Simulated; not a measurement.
Runs of the program on PtS. The structure is tetragonal, space group P4_2/mmc (No. 131). The conventional cell has a = 3.494 Å, b = 3.494 Å, c = 6.116 Å, α = 90.00°, β = 90.00°, γ = 90.00°. Pt (site symmetry mmm) is surrounded by 4 S at 2.32 Å. S (site symmetry -4m2) has 4 Pt at 2.32 Å as nearest neighbours. The cell comes from a database or a generator and needn't be the stable form of this composition.

```tsv
task	level	U	cell	cutoff (eV)	gap on the mesh (eV)	pressure (GPa)
relaxation of cell and atoms	PBEsol	-	relaxed to 30 GPa	-	-	30.0
relaxation of cell and atoms	PBEsol	-	relaxed	-	0.55	0.0
density of states	PBEsol+U	Pt d U = 4 eV	as given	281	1.24	-1.4
relaxation of cell and atoms	PBEsol	-	relaxed to 10 GPa	-	0.68	10.0
density of states	PBEsol	-	as given	281	(b)	(d)
relaxation of cell and atoms	PBEsol	-	relaxed to 5 GPa	-	0.62	5.0
density of states	PBEsol+U	Pt d U = 2 eV	as given	281	0.89	(a)
density of states	PBEsol+U	Pt d U = 6 eV	as given	281	1.40	(c)
```

Alike in all rows: potentials or basis all-electron LAPW, scalar-relativistic; no spin polarisation; k mesh 8 × 8 × 5; smearing fermi-dirac 0.05 eV; basis error allowed 0.002 eV/atom.

Q: Estimate the missing entries.

A: (a) -2.3; (b) 0.45; (c) -0.5; (d) -3.0.

Caveats: spin-orbit coupling is left out, which moves the levels of the heavy elements (some runs); an odd mesh through Γ misses points on the zone boundary, where band edges often lie (some runs); U is the effective U less J, on atomic orbitals that reach past the spheres (some runs).

A k mesh can miss the band edges, and the runs leave out spin-orbit coupling on Pt.

Cost: 8 timed runs behind this (inputs of 4 atoms) took 53 s to 3.5 min of wall time each (median 99 s), on 2 threads of Intel Xeon at 2.5 GHz (Skylake/Cascade Lake). Launch command: `dft run input.yaml --threads 2 --pin off --max-ram 8192MiB --backend cpu --events-out ev --progress --plain --runs-dir out`. The hosts were shared, and the program was a development build.
